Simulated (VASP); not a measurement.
# What a higher cutoff ENCUT (eV) costs: charges projected on sites

VASP 6.6.1. In each row only this setting changes. Both runs of a row used the same kind of processor and as many cores (2) on a shared host; rows can differ in both.

| Material | Functional | Atoms | Cutoff ENCUT (eV), loosest | Time (s) | Cutoff ENCUT (eV), tightest | Time (s) | Ratio |
|---|---|---|---|---|---|---|---|
| Zr (P6_3/mmc) | PBEsol | 2 | 250 | 9.0 | 750 | 22 | 2.5 |
| Ge (Fd-3m) | LDA | 2 | 300 | 8.8 | 700 | 24 | 2.7 |
| CdTe (F-43m) | PBEsol | 2 | 300 | 9.2 | 700 | 29 | 3.1 |
| Ag (Fm-3m) | r2SCAN | 1 | 250 | 13 | 750 | 37 | 2.8 |
| ZnS (F-43m) | PBEsol | 2 | 300 | 11 | 700 | 39 | 3.5 |
| Si (Fd-3m) | r2SCAN | 2 | 300 | 11 | 700 | 50 | 4.5 |
| MgO (Fm-3m) | r2SCAN | 2 | 300 | 22 | 700 | 52 | 2.4 |
| GaN (F-43m) | r2SCAN | 2 | 300 | 34 | 700 | 71 | 2.1 |
| GaP (F-43m) | r2SCAN | 2 | 300 | 24 | 700 | 72 | 3.0 |

The tightest run takes 2.1 to 4.5 times as long as the loosest, 2.8 times in the median. These times include fixed costs, such as the start and steps that the setting doesn't touch.

Hardware for the timed runs behind this: 2 MPI ranks of various AMD EPYC and Intel Xeon processors. The machines were shared with other jobs.
